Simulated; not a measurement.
## Relaxation of MoW13S28

Computed with an electronic-structure code, DFT PBE, scalar-relativistic, plane waves, PAW. (420 eV cutoff, 2×2×2 k-mesh, Gaussian smearing of 0.01 eV, collinear spin)

What was changed: Mo on a W site (Wyckoff letter c), charge -1, atoms relaxed at the host's cell.

Spin-orbit coupling is left out, which matters for the bands and energies of heavy elements. The starting moments were lost, and the run ended without a moment.

In a supercell of 42 atoms the defect feels its periodic images, and the cell reads as a metal on the mesh, so a level in the gap can't be told from a carrier in the bands.

Command:

```bash
dft run input.yaml --threads 4 --pin off --max-ram 6144MiB --backend cpu --events-out ev --progress --plain --runs-dir out
```

Input:

```yaml
crystal:
  lattice:
    - [-7.9694379221, 2.7606942778, 0.0]
    - [1.5938875844, -8.2820828333, 0.0]
    - [0.0, 0.0, 14.8712780525]
  atoms:
    - { symbol: Mo, position: [0.5238095238, 0.619047619, 0.25], spin: 2.0 }
    - { symbol: W, position: [0.6659177559, 0.3326659137, 0.25] }
    - { symbol: W, position: [0.8101912291, 0.0475375564, 0.25] }
    - { symbol: W, position: [0.0953195864, 0.476939387, 0.25] }
    - { symbol: W, position: [0.2388440939, 0.1908034878, 0.25] }
    - { symbol: W, position: [0.3805308225, 0.904013049, 0.25] }
    - { symbol: W, position: [0.9520536551, 0.7623263204, 0.25] }
    - { symbol: W, position: [0.33333578, 0.6666653105, 0.75] }
    - { symbol: W, position: [0.4761918324, 0.3809561838, 0.75] }
    - { symbol: W, position: [0.619047331, 0.095238122, 0.75] }
    - { symbol: W, position: [0.9047622196, 0.5238098119, 0.75] }
    - { symbol: W, position: [0.0476190209, 0.2380949233, 0.75] }
    - { symbol: W, position: [0.1904761905, 0.9523809524, 0.75] }
    - { symbol: W, position: [0.7619009591, 0.8095213629, 0.75] }
    - { symbol: S, position: [0.5238095238, 0.619047619, 0.6443478333] }
    - { symbol: S, position: [0.6666664342, 0.3333331566, 0.6443488765] }
    - { symbol: S, position: [0.8095239863, 0.0476189919, 0.6443488765] }
    - { symbol: S, position: [0.0952381509, 0.4761907086, 0.6443488765] }
    - { symbol: S, position: [0.2380963952, 0.190476328, 0.6443490948] }
    - { symbol: S, position: [0.3809513614, 0.9047607476, 0.6443490948] }
    - { symbol: S, position: [0.9523808148, 0.7619057815, 0.6443490948] }
    - { symbol: S, position: [0.3330316702, 0.6665873429, 0.1444724793] }
    - { symbol: S, position: [0.4762697999, 0.3807300416, 0.1444724793] }
    - { symbol: S, position: [0.6190301071, 0.0945701668, 0.1444609091] }
    - { symbol: S, position: [0.9041114883, 0.5238270358, 0.1444609091] }
    - { symbol: S, position: [0.0482869761, 0.2387456546, 0.1444609091] }
    - { symbol: S, position: [0.1904761905, 0.9523809524, 0.1443883661] }
    - { symbol: S, position: [0.7621271013, 0.8098254726, 0.1444724793] }
    - { symbol: S, position: [0.5238095238, 0.619047619, 0.8556521667] }
    - { symbol: S, position: [0.6666664342, 0.3333331566, 0.8556511235] }
    - { symbol: S, position: [0.8095239863, 0.0476189919, 0.8556511235] }
    - { symbol: S, position: [0.0952381509, 0.4761907086, 0.8556511235] }
    - { symbol: S, position: [0.2380963952, 0.190476328, 0.8556509052] }
    - { symbol: S, position: [0.3809513614, 0.9047607476, 0.8556509052] }
    - { symbol: S, position: [0.9523808148, 0.7619057815, 0.8556509052] }
    - { symbol: S, position: [0.3330316702, 0.6665873429, 0.3555275207] }
    - { symbol: S, position: [0.4762697999, 0.3807300416, 0.3555275207] }
    - { symbol: S, position: [0.6190301071, 0.0945701668, 0.3555390909] }
    - { symbol: S, position: [0.9041114883, 0.5238270358, 0.3555390909] }
    - { symbol: S, position: [0.0482869761, 0.2387456546, 0.3555390909] }
    - { symbol: S, position: [0.1904761905, 0.9523809524, 0.3556116339] }
    - { symbol: S, position: [0.7621271013, 0.8098254726, 0.3555275207] }
  host:
    lattice:
      - [3.1877751688, 0.0, 0.0]
      - [-1.5938875844, 2.7606942778, 0.0]
      - [0.0, 0.0, 14.8712780525]
    atoms:
      - { symbol: W, position: [0.3333333333, 0.6666666667, 0.25] }
      - { symbol: W, position: [0.6666666667, 0.3333333333, 0.75] }
      - { symbol: S, position: [0.3333333333, 0.6666666667, 0.6443541037] }
      - { symbol: S, position: [0.6666666667, 0.3333333333, 0.1443541037] }
      - { symbol: S, position: [0.3333333333, 0.6666666667, 0.8556458963] }
      - { symbol: S, position: [0.6666666667, 0.3333333333, 0.3556458963] }
total_charge: -1
basis:
  ecutwfc: 420
  xc_grid: 2
kpoints:
  mp_grid: { grid: [2, 2, 2], shift: [0.0, 0.0, 0.0] }
hamiltonian:
  xc: pbe
scf:
  occupations: { method: gaussian, width: 0.01 }
output:
  forces: true
  stress: false
  eigenvalues: true
  populations: true
  charged_corrections:
    defect_position: [0.52380952, 0.61904762, 0.25]
    epsilon: [[11.6517, 0.0, 0.0], [0.0, 11.6517, 0.0], [0.0, 0.0, 3.2466]]
  write_density: true
  write_potential: true
  elf: true
  volumetric_format: npy
magnetization:
  spin_polarized: true
relax:
  adjacent_minimum: "off"
  f_tol: 0.025
  max_steps: 45
```

F is the free energy.

Steps:

```tsv
step	F − F(1) (eV)	largest force component (eV/Å)
1	0.0000	0.158
2	-0.0090	0.073
3	-0.0122	0.027
4	-0.0123	0.010
```

Relaxed structure:

```xyz
42
Lattice="-7.9694 2.7607 0.0000 1.5939 -8.2821 0.0000 0.0000 0.0000 14.8713" Properties=species:S:1:pos:R:3 pbc="T T T"
Mo   -3.1878   -3.6809    3.7178
W    -4.7753   -0.9228    3.7178
W    -6.3766    1.8473    3.7178
W    -0.0054   -3.6852    3.7178
W    -1.5976   -0.9174    3.7178
W    -1.5896   -6.4398    3.7178
W    -6.3761   -3.6855    3.7178
W    -1.5972   -4.6019   11.1535
W    -3.1854   -1.8430   11.1535
W    -4.7725    0.9255   11.1535
W    -6.3755   -1.8510   11.1535
W    -0.0091   -1.8352   11.1535
W     0.0000   -7.3619   11.1535
W    -4.7807   -4.5979   11.1535
S    -3.1878   -3.6809    9.5737
S    -4.7827   -0.9202    9.5820
S    -6.3751    1.8395    9.5820
S     0.0006   -3.6800    9.5820
S    -1.5962   -0.9187    9.5727
S    -1.5914   -6.4403    9.5727
S    -6.3757   -3.6837    9.5727
S    -1.5914   -4.6033    2.1390
S    -3.1871   -1.8372    2.1390
S    -4.7814    0.9218    2.1477
S    -6.3743   -1.8414    2.1477
S    -0.0014   -1.8410    2.1477
S     0.0000   -7.3619    2.1406
S    -4.7848   -4.6022    2.1390
S    -3.1878   -3.6809   12.7332
S    -4.7827   -0.9202   12.7249
S    -6.3751    1.8395   12.7249
S     0.0006   -3.6800   12.7249
S    -1.5962   -0.9187   12.7342
S    -1.5914   -6.4403   12.7342
S    -6.3757   -3.6837   12.7342
S    -1.5914   -4.6033    5.2966
S    -3.1871   -1.8372    5.2966
S    -4.7814    0.9218    5.2880
S    -6.3743   -1.8414    5.2880
S    -0.0014   -1.8410    5.2880
S     0.0000   -7.3619    5.2950
S    -4.7848   -4.6022    5.2966
```

The run converged. The run took 4.2 min on 4 threads of Arm Neoverse V1, on a shared host, peak memory 4.2 GiB.

The relaxation kept the symmetry at the defect while a level is partly filled, so a distortion that splits the level (Jahn–Teller) was held off and may lie lower. The cell is also small for a charged defect.